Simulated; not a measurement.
# MoS2 (R-3m): further runs, part 3 of 3

Earlier steps stand in the parts before.

### Step 5. Relaxation of cell and atoms, PBEsol+U

File input.yaml:

```yaml
crystal:
  lattice:
    - [1.5855, 0.9153888518, 6.1149966667]
    - [-1.5855, 0.9153888518, 6.1149966667]
    - [0.0, -1.8307777036, 6.1149966667]
  atoms:
    - { symbol: Mo, position: [0.0, 0.0, 0.0] }
    - { symbol: S, position: [0.25, 0.25, 0.25] }
    - { symbol: S, position: [0.75, 0.75, 0.75] }
hamiltonian:
  xc: pbesol
  pseudopotentials: { kind: paw }
  hubbard: { sites: [{ species: Mo, l: d, u_eff: 2.0 }] }
kpoints:
  mp_grid: { grid: [10, 10, 10] }
scf:
  occupations: { method: fermi_dirac, width: 0.05 }
output:
  forces: true
  stress: true
  eigenvalues: true
relax:
  f_tol: 0.01
  max_steps: 40
  cell: { stress_tol: 0.05 }
```

Potentials or basis: built-in PAW.

Run with:

```bash
$ dft run input.yaml --threads 2 --pin off --max-ram 5632MiB --backend cpu --events-out ev --progress --plain --runs-dir out
```

The log of the run:

```text
Warning: RAYON_NUM_THREADS=2 ignored (pool sized by the plan → 2); use --threads N
basis.fft_grid_basis auto: the FFT boxes are laid along the combinations [[1, 0, -1], [0, 1, -1], [0, 0, 1]] of the cell's own vectors, 3.171, 3.171 and 6.383 Å long. The dense box has 24×24×45 points. Along the cell's own vectors, as sized, it would have 45×45×45, 3.52 times as many. Of the 12 symmetry operations that the crystal satisfies within crystal.symmetry.tolerance (time reversal apart; of a slab, those that keep its plane) the dense box along the cell's own vectors carries 12, and the one as laid loses 8 of those. basis.fft_grid_basis: typed keeps the cell's own vectors: state it where this run's energies or levels are differenced outside the engine with another run's, or held beside a run that keeps those vectors.
Mo: projections on atomic orbitals take those of the free atom [Ar 3d10] 4s2 4p6 4d5 5s1, of charge +0.00 (hamiltonian.pseudopotentials.projection_atoms); the dataset's partial waves leave at most 6.0e-6 of an orbital's norm unspanned inside its sphere
S: projections on atomic orbitals take those of the free atom [Ne] 3s2 3p4, of charge +0.00 (hamiltonian.pseudopotentials.projection_atoms); the dataset's partial waves leave at most 1.6e-7 of an orbital's norm unspanned inside its sphere
Engine: dft, x86_64-unknown-linux-gnu
[... 123 lines left out ...]
  k-point 2: bands = ["-49.9173", "-24.0547", "-24.0367", "-23.9320", "-2.9496", "-1.7876", "5.1953", "6.8452", "8.1237", "8.2214", "9.7990", "9.8278", "10.1539", "11.8975", "12.5561", "14.4184", "14.7294"]
  k-point 115: bands = ["-49.9342", "-24.0690", "-23.8959", "-23.8959", "-3.2185", "-2.5343", "5.6190", "7.3969", "7.9502", "7.9502", "10.7205", "10.7205", "11.3757", "11.5609", "11.5609", "15.0809", "15.0809"]
Occupation matrices written to <dir>
--- Relaxed structure (4 steps of the walk, 4 accepted, 1 SCFs on fresh bases) ---
  F+E_penalty+E_count = -6666.89318346 eV   max|allowed force component| = 2.139e-3 eV/Å   (the final SCF, on the basis selected at the relaxed cell)
  cell:  # Å, volume = 51.4729 Å³
    - [1.5620295852985806, 0.9018382015542947, 6.089888880774702]
    - [-1.5620295852985806, 0.9018382015542947, 6.089888880774702]
    - [-1.8299869919359216e-32, -1.8036764031085895, 6.089888880774702]
  atoms:
    - { symbol: Mo, position: [2.5019306071195835e-19, 2.501930607119589e-19, 2.5019306071196e-19] }
    - { symbol: S, position: [0.24591636611629425, 0.24591636611629425, 0.24591636611629425] }
    - { symbol: S, position: [0.7540836338837057, 0.7540836338837057, 0.7540836338837057] }
```

Run time: 43 s. Hardware: 2 threads of Intel Xeon at 2.50GHz (Skylake/Cascade Lake), shared host; peak memory 0.5 GiB.

Results:

* Free energy: -6666.8932 eV
* Relaxed volume: 17.16 Å³/atom
* Relaxed cell: a = 6.351 Å, b = 6.351 Å, c = 6.351 Å, α = 28.47°, β = 28.47°, γ = 28.47°
* Space group after relaxing (to 0.05 Å): R-3m (No. 166)
* Energy gained by relaxing: 15.1 meV/atom
* Ionic steps: 5
* Pressure after relaxing: 0.0 GPa
* Band gap on the k mesh: none (metal or under the smearing width)

Forces in eV/Å, atoms in the order of the input:
```
Mo   0.000  0.000  0.000
S    0.000  0.000 -0.002
S    0.000  0.000  0.002
```

Step by step:
| step | energy change (eV) | largest force (eV/Å) | volume (Å³) |
| --- | --- | --- | --- |
| 1 | 0.0000 | 0.7417 | 53.25 |
| 2 | -0.0369 | 0.2194 | 50.08 |
| 3 | -0.0454 | 0.0062 | 51.54 |
| 4 | -0.0455 | 0.0021 | 51.47 |
| 5 | -0.0453 | 0.0021 | 51.47 |

Final structure:
```
CELL_PARAMETERS angstrom
1.56203 0.90184 6.08989
-1.56203 0.90184 6.08989
0.00000 -1.80368 6.08989
ATOMIC_POSITIONS crystal
Mo 0.00000 0.00000 0.00000
S 0.24592 0.24592 0.24592
S 0.75408 0.75408 0.75408
```

Eigenvalues of the final occupation matrices:
```csv
site,spin,trace,eigenvalues
site 1,1,2.60,0.47 0.47 0.55 0.56 0.56
```

Caveat: the plane-wave basis is chosen anew once the cell has moved, so the energies of steps on either side of that aren't comparable; U without spin polarisation on a metal has little footing; the PAW data sets come from PBE, with cores solved anew for the run's functional, which leaves a small shift of forces and pressure.

### Step 6. Relaxation of cell and atoms, PBEsol+U

Changes to input.yaml since step 5:

```diff
@@ -12,3 +12,3 @@
   pseudopotentials: { kind: paw }
-  hubbard: { sites: [{ species: Mo, l: d, u_eff: 2.0 }] }
+  hubbard: { sites: [{ species: Mo, l: d, u_eff: 3.0 }] }
 kpoints:
@@ -21,2 +21,6 @@
   eigenvalues: true
+  write_density: true
+  write_potential: true
+  elf: true
+  volumetric_format: npy
 relax:
```

Potentials or basis: built-in PAW.

Run with:

```bash
$ dft run input.yaml --threads 2 --pin off --max-ram 5632MiB --backend cpu --events-out ev --progress --plain --runs-dir out
```

Wall time 49 s (2 threads of Intel Xeon at 2.50GHz (Skylake/Cascade Lake), shared host); peak memory 0.51 GiB.

Results (log left out):

| Quantity | Value |
| --- | --- |
| Free energy | -6665.6562 eV |
| Relaxed volume | 17.14 Å³/atom |
| Relaxed cell | a = 6.348 Å, b = 6.348 Å, c = 6.348 Å, α = 28.48°, β = 28.48°, γ = 28.48° |
| Space group after relaxing (to 0.05 Å) | R-3m (No. 166) |
| Energy gained by relaxing | 15.1 meV/atom |
| Ionic steps | 5 |
| Pressure after relaxing | 0.0 GPa |
| Band gap on the k mesh | none (metal or under the smearing width) |

Forces on the atoms (eV/Å):
```
Mo   0.000  0.000  0.000
S    0.000  0.000 -0.003
S    0.000  0.000  0.003
```

The path:
| step | energy change (eV) | largest force (eV/Å) | volume (Å³) |
| --- | --- | --- | --- |
| 1 | 0.0000 | 0.7332 | 53.25 |
| 2 | -0.0376 | 0.2115 | 50.09 |
| 3 | -0.0452 | 0.0106 | 51.51 |
| 4 | -0.0454 | 0.0027 | 51.41 |
| 5 | -0.0452 | 0.0028 | 51.41 |

Final structure:
```xyz
3
Lattice="1.5615 0.9015 6.0863 -1.5615 0.9015 6.0863 0.0000 -1.8031 6.0863" Properties=species:S:1:pos:R:3 pbc="T T T"
Mo    0.0000    0.0000    0.0000
S     0.0000    0.0000    4.4889
S     0.0000    0.0000   13.7702
```

Levels at points of the mesh, in eV from the Fermi level:
```
              k point  band 10  band 11  band 12  band 13  band 14  band 15  band 16  band 17
   (0.00, 0.00, 0.00)    -1.66    -1.63    -0.95    -0.95     0.11     0.11     3.35     3.35
  (0.00, 0.00, -0.50)    -4.00    -2.71    -2.15    -1.28     1.38     2.10     3.26     4.08
 (0.00, -0.50, -0.50)    -3.90    -2.83    -2.53    -1.59     1.38     1.79     3.84     4.61
(-0.50, -0.50, -0.50)    -3.61    -0.93    -0.93    -0.24    -0.04    -0.04     3.50     3.50
```

Eigenvalues of the final occupation matrices:
```tsv
site	spin	trace	eigenvalues
site 1	1	2.61	0.46 0.46 0.55 0.57 0.57
```

Caveat: the plane-wave basis is chosen anew once the cell has moved, so the energies of steps on either side of that aren't comparable; U without spin polarisation on a metal has little footing; the PAW data sets come from PBE, with cores solved anew for the run's functional, which leaves a small shift of forces and pressure.

### Step 7. Overview

```csv
level,U,cell,target pressure (GPa),hubbard projectors,double counting,gap on the mesh (eV),pressure (GPa),relaxed volume (Å³/atom)
PBEsol,-,relaxed to 30 GPa,30,-,-,none,30.0,-
PBEsol,-,relaxed,-,-,-,none,0.0,17.20
PBEsol+U,Mo d U = 1 eV,relaxed,-,ortho-atomic (the default),fll (the default),none,0.0,17.18
PBEsol+U,Mo d U = 2 eV,relaxed,-,ortho-atomic (the default),fll (the default),none,0.0,17.16
PBEsol+U,Mo d U = 3 eV,relaxed,-,ortho-atomic (the default),fll (the default),none,0.0,17.14
```

Alike in all rows: task relaxation of cell and atoms; potentials or basis built-in PAW; no spin polarisation; k mesh 10 × 10 × 10; cutoff (eV) 420; smearing fermi-dirac 0.05 eV.

Caveats: the plane-wave basis is chosen anew once the cell has moved, so the energies of steps on either side of that aren't comparable; the PAW data sets come from PBE, with cores solved anew for the run's functional, which leaves a small shift of forces and pressure; U without spin polarisation on a metal has little footing (some runs); the volume moved by over 15 % (some runs).

Absolute energies hang on the potentials; compare differences alone.
